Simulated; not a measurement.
# HfN (Fm-3m): notebook, part 2 of 2

The steps go on from the part before.

**10. Phonons, PBEsol**

Contents of input.yaml:

```yaml
crystal:
  lattice:
    - [0.0, 2.256, 2.256]
    - [2.256, 0.0, 2.256]
    - [2.256, 2.256, 0.0]
  atoms:
    - { symbol: Hf, position: [0.0, 0.0, 0.0] }
    - { symbol: "N", position: [0.5, 0.5, 0.5] }
kpoints:
  mp_grid: { grid: [7, 7, 7] }
scf:
  occupations: { method: fermi_dirac, width: 0.05 }
hamiltonian:
  xc: pbesol
  pseudopotentials: { kind: all_electron, lapw: { basis_error: 0.001 } }
output: {}
phonons:
  method: fd
  supercell: [1, 1, 1]
```

Potentials or basis: all-electron LAPW, scalar-relativistic.

Run with:

```console
dft run input.yaml --threads 1 --pin off --max-ram 3072MiB --backend cpu --events-out ev --progress --plain --runs-dir out
```

The log of the run:

```text
Warning: RAYON_NUM_THREADS=1 ignored (pool sized by the plan → 1); use --threads N
LAPW: plane waves up to 9.824 Å⁻¹, error target 1.0e-3 eV per atom; small_component_spin mean_spin; N in spheres of 0.920 Å, 7 of its electrons in bands, Dirac shells []; Hf in spheres of 1.268 Å, 42 of its electrons in bands, Dirac shells [] (how accurate: hamiltonian.pseudopotentials.lapw.basis_error, Limitations)
Engine: dft, aarch64-unknown-linux-gnu
Pseudopotentials: kind: all_electron
Pseudopotential: Hf, LAPW, valence charge 42, lapw/all_electron/scalar/gaussian/Hf, Koelling and Harmon's equation, gaussian nucleus
Pseudopotential: N, LAPW, valence charge 7, lapw/all_electron/scalar/gaussian/N, Koelling and Harmon's equation, gaussian nucleus
Functional definition: PBEsol
  exchange = pbesol_x
  correlation = pbesol_c
Crystal: 2 atoms, lattice volume = 22.964 Å³
Basis set: ecut = 367.67115834623354 eV, 339 PW (Γ), exchange–correlation at level 2
Bands: 30, of which v1, the nominal top of the filled ones, is band 25 counted from 1 (24 counted from 0)
Symmetry: 48 space group operations
k-points: 20 of 343
Non-local potential: Hf, projectors of the file, none
Non-local potential: N, projectors of the file, none
Initial density: superposition of atomic densities (chi_scale 0.1, normalization cell, long waves kept (reshape's long-wave potential 0.00 eV rms))
Initial wavefunctions: plane waves of lowest kinetic energy (no species holds an atomic orbital)
Functional: x = pbesol(κ = 0.804, μ = 0.12345679012345678), c = pbesol(β = 0.046)
iter 1 solved again at ethr=9.35e-3 eV; its pass at ethr=1.00e-1 eV (dr2=4.58e0 eV) is discarded
SCF iter   1: F=—  HF=-411617.092596 eV  |F-HF|=—  |Δ(HF+E_count)|=         —  Δρ=1.24e-1  dr2=4.58e0  ethr=9.35e-3  ⟨swp⟩=2.0  Hψ=3734  notcnv=0
preconditioner: auto → Kerker (q_TF=auto, 3.096 Å⁻¹)  [metal: Δε(μ)=0.128 eV  Ē_g=19.175 eV  σ=0.050 eV  W_gap=0.43  n_scr=14 (ndim 8)  ℏωp=41.7 eV  f_vac=0.000  D(μ)=1.36/eV (n_scr^D=14)]
iter 2 solved again at ethr=4.87e-4 eV; its pass at ethr=9.35e-3 eV (dr2=2.38e-1 eV) is discarded
SCF iter   2: F=—  HF=-411615.373712 eV  |F-HF|=—  |Δ(HF+E_count)|=    1.72e0  Δρ=2.97e-2  dr2=2.38e-1  ethr=4.87e-4  ⟨swp⟩=2.0  Hψ=3007  notcnv=0
[... 33 lines left out ...]
SCF converged after 9 iterations
Free energy (F): -411615.274651 eV
Harris-Foulkes:  -411615.274651 eV  (|F-HF|=2.33e-10)
Internal energy: -411615.267610 eV  (E = F + TS)
E sigma→0 (E₀):  -411615.271130 eV
Entropy (-TS):   -0.007041 eV (-3.520 meV/atom)
Fermi energy:    24.384568 eV
--- Per-component energies (eV) ---
  E_band       = -4385.443208
  E_kinetic    = 457784.635843
  E_xc         = -8475.267642
  E_electrostatic = -860924.635810  (all electrons and nuclei)
  E_smearing   = -0.007041  (= −TS)
  E_closure    = 0.000000  (closes the sum)
  E_atoms      = -411595.030029  (free atoms, spherical and without spin; not in F)
  Σ components = -411615.274651   (vs F -411615.274651, Δ=0.00e0)
  Basis errors (estimates in eV, not in F): energy 3.3e-4 per atom: plane waves 3.1e-4 (1.8e-4 summed), levels above the bands 9.3e-83, relativity 3.7e-8, radial functions 2.1e-5, core shells 1.1e-6; eigenvalues (radial functions only) 2.9e-6; not estimated: angular momenta, meshes, grids; target (lapw.basis_error) 1.0e-3; muffin-tin radii N 0.920 Å, Hf 1.268 Å
--- Forces (eV/Å), atoms counted from 1 ---
  atom   1  Hf     0.00000000    -0.00000000     0.00000000
  atom   2  N      0.00000000    -0.00000000    -0.00000000
  max |Σ_I F_I| component: 3.75e-30 eV/Å
--- Band table (eV; the first three rows and the last of 20) ---
  k-point 0: bands = ["-352.0701", "-349.5605", "-349.5605", "-349.5605", "-177.6460", "-177.6460", "-177.6431", "-177.6431", "-177.6431", "-38.4842", "-6.8889", "-6.8889", "-6.8889", "6.6740", "11.5576", "11.5576", "11.5576", "11.5927", "11.6942", "11.6942", "11.6942", "21.2488", "21.2488", "21.2488", "23.7618", "23.7618", "23.7618", "25.9653", "26.0887", "26.0887"]
  k-point 1: bands = ["-352.0701", "-349.5605", "-349.5605", "-349.5605", "-177.6460", "-177.6460", "-177.6431", "-177.6431", "-177.6431", "-38.4724", "-7.0906", "-6.9058", "-6.9058", "7.1246", "11.5637", "11.5746", "11.5746", "11.6031", "11.6802", "11.6802", "11.6948", "19.6005", "20.2382", "20.2382", "24.1678", "24.4015", "24.4015", "27.2567", "27.5007", "27.5007"]
  k-point 2: bands = ["-352.0701", "-349.5605", "-349.5605", "-349.5605", "-177.6460", "-177.6460", "-177.6431", "-177.6431", "-177.6431", "-38.4458", "-7.5145", "-6.9434", "-6.9434", "8.1813", "11.6092", "11.6139", "11.6139", "11.6363", "11.6536", "11.6536", "11.6961", "17.1935", "18.8380", "18.8380", "25.0270", "25.9133", "25.9133", "29.2138", "30.1827", "30.1827"]
  k-point 19: bands = ["-352.0701", "-349.5605", "-349.5605", "-349.5605", "-177.6460", "-177.6460", "-177.6431", "-177.6431", "-177.6431", "-38.4021", "-7.4949", "-7.4708", "-7.1749", "8.4138", "11.6052", "11.6257", "11.6320", "11.6432", "11.6523", "11.6720", "11.7140", "17.6566", "18.6254", "18.8009", "24.5989", "26.2061", "29.3643", "29.8992", "30.7118", "34.3863"]
--- Phonons: 2 displaced members + reference (amplitude 0.01 Å, Σ member SCF iterations 12) ---
  symmetry images taken by strict's conditions (phonons.symmetry_images: auto; settled by no image being taken that strict refuses)
  ASR residual: 1.637e-3 → 0.000e0 eV/Å²; symmetrization residual: 2.699e-5 eV/Å²
  largest component of a force at the reference: 2.9e-30 eV/Å
  ASR residual per site (eV/Å²): 1.23e-4 1.64e-3
  Γ frequencies (cm⁻¹): 0.00 0.00 0.00 497.11 497.11 497.11
  density of states and harmonic sums: on the 24×24×24 q-mesh, interpolated from the force constants of a 1×1×1 supercell (no non-analytic term)
  largest difference from the sums on the solved wave vectors: F 4.66e-1 eV, S 7.24e-4 and C_V 2.58e-4 eV/K
  zero-point energy: 0.112020 eV/cell   skipped modes (ω ≤ 0): 3   left out of the sums: 3.62e-5 of the cell's modes: C_V's classical limit lies that fraction below 3 k_B per atom; for a crystal, a wire or a layer, F and S can be off by more, and a phonons.interpolated_qmesh denser along its periods is the remedy for the sampling
```

phdos.tsv:

```text
# omega_inv_cm	omega_thz	g_bin_mean(omega)[modes/inv_cm]
# format = dft-phdos/2
# interpolated_qmesh = 24 24 24
# force_constants_supercell = 1 1 1
# lo_to_splitting: not included (the non-analytic LO-TO correction is not applied to the interpolated dynamical matrix; polar crystals: no LO-TO splitting at GAMMA, and LO and other optical branches, acoustic branches and sound speeds, and with them the density of states and the thermodynamics, can be off between the wave vectors that the force constants were sampled on, most near GAMMA; a larger extent of the force constants narrows that region and is not shown to mend the acoustic slopes)
# g_bin_mean(omega): the modes in a bin one row spacing wide, centred on omega, divided by that spacing. A flat band (one whose frequency is the same at every q-point) is counted whole in the row whose bin holds it (on the edge of two bins, in the lower row). The modes of the run's own cell are the sum of g_bin_mean times the row spacing in inv_cm (a plain sum, not the trapezoid rule); for a one-atom cell on a GAMMA-only q-mesh every row is zero, so that sum is 0, not 3
0.000000	0.000000	1.941907e-8
0.994220	0.029806	5.048957e-7
1.988441	0.059612	1.903068e-6
2.982661	0.089418	4.233356e-6
3.976881	0.119224	7.495760e-6
4.971101	0.149030	1.169028e-5
[... 493 lines left out ...]
496.115920	14.873181	1.132572e-2
497.110141	14.902987	2.008662e-3
```

It took 41 s on 1 thread of Arm Neoverse V1, shared host; peak memory 0.31 GiB.

Results:

| Quantity | Value |
| --- | --- |
| Free energy | -411615.2747 eV |
| Band gap on the k mesh | none (metal or under the smearing width) |
| Highest phonon frequency at Γ | 497 cm⁻¹ |

Levels at points of the mesh, in eV from the Fermi level:
| k point | band 21 | band 22 | band 23 | band 24 | band 25 | band 26 | band 27 | band 28 | band 29 | band 30 |
| --- | --- | --- | --- | --- | --- | --- | --- | --- | --- | --- |
| (0.00, 0.00, 0.00) | -12.69 | -3.14 | -3.14 | -3.14 | -0.62 | -0.62 | -0.62 | 1.58 | 1.70 | 1.70 |

Phonon frequencies in cm⁻¹ (negative: imaginary):
```tsv
q point	frequencies
(0.000, 0.000, 0.000)	0 0 0 497 497 497
```

Caveat: the k mesh is thin for a metal, which can move the energy by tens of meV per atom; a metal's response needs a denser mesh. Spin-orbit coupling is left out, which matters for the levels of Hf.
